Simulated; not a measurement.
NiI2:

```xyz
3
Lattice="1.9460 1.1235 6.5447 -1.9460 1.1235 6.5447 0.0000 -2.2470 6.5447" Properties=species:S:1:pos:R:3 pbc="T T T"
I     0.0000    0.0000   14.7255
I     0.0000    0.0000    4.9085
Ni    0.0000    0.0000    0.0000
```

* Program: an electronic-structure code
* Task: relaxation of cell and atoms
* Functional: PBE
* Dispersion: D3(BJ)-ATM
* Potentials or basis: built-in PAW
* Cutoff: 420 eV (not typed: the program's choice for these potentials)
* k mesh: 8 × 8 × 8
* Occupations: fermi-dirac, width 0.05 eV
* Spin: collinear spin, ferromagnetic start
* Starting moments: [0.0, 0.0, 1.0] μB

At the start: volume 28.62 Å³/atom.

Q: How do energy, volume and symmetry change on relaxing?

A: It ends after 6 steps and the volume is 28.64 Å³/atom (+0.1 %); space group R-3m (No. 166, to 0.05 Å); moment 1.97 μB per cell.

The path:
```
step  energy change (eV)  largest force (eV/Å)  volume (Å³)
   1              0.0000                0.7982        85.85
   2             -0.0616                0.5323        87.33
   3             -0.0994                0.0510        86.35
   4             -0.0999                0.0057        86.05
   5             -0.1000                0.0005        85.93
   6             -0.1000                0.0005        85.93
```

Final structure:
```
I Ni
1.0
     1.95314    1.12764    6.50237
    -1.95314    1.12764    6.50237
     0.00000   -2.25529    6.50237
I Ni
2 1
Direct
  0.74407 0.74407 0.74407
  0.25593 0.25593 0.25593
  0.00000 0.00000 0.00000
```

Caveat: the plane-wave basis is chosen anew once the cell has moved, so the energies of steps on either side of that aren't comparable.

The run behind this (3 atoms in its input) took 25 s of wall time on 2 threads of AMD EPYC 9R45 (Zen 5), with a peak memory of 0.64 GiB. The command was `dft run input.yaml --threads 2 --pin off --max-ram 5632MiB --backend cpu --events-out ev --progress --plain --runs-dir out`. The host was shared with other jobs. The program was a development build.
